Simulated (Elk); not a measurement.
# Re in Elk: convergence with nxlo

Re:

```
Re
1.0
     0.00000    1.97500    1.97500
     1.97500    0.00000    1.97500
     1.97500    1.97500    0.00000
Re
1
Direct
  0.00000 0.00000 0.00000
```

This isn't the form of Re at room conditions, which is hcp.

* Program: Elk 11.2.3 (patched build)
* Task: convergence study
* Functional: LDA
* Potentials or basis: APW+lo
* rgkmax: 8
* k mesh: 12 × 12 × 12
* Occupations: fermi-dirac, width 0.05 eV
* Spin: no spin polarisation

These are the settings of the first run; the series varies nxlo, with any setting tied to it.

Hardware: 4 threads of Arm Neoverse V2, on a shared host.

The values tried are 0, 1, 2, 3, loosest first. From which on does the energy stay within 1 meV/atom of the tightest run that finished?

From 2 on.

| nxlo | energy less the tightest run, at zero smearing (meV/atom) | SCF cycles | CPU time (s) | peak memory (GiB) |
| --- | --- | --- | --- | --- |
| 0 | 8.94 | 18 | 25 | 0.09 |
| 1 | 1.74 | 18 | 25 | 0.1 |
| 2 | 0.55 | 18 | 26 | 0.09 |
| 3 | 0.00 | 18 | 26 | 0.1 |

The tightest run that finished is the yardstick and may itself not be fully converged.

Spin-orbit coupling is left out, which matters for the levels of Re.
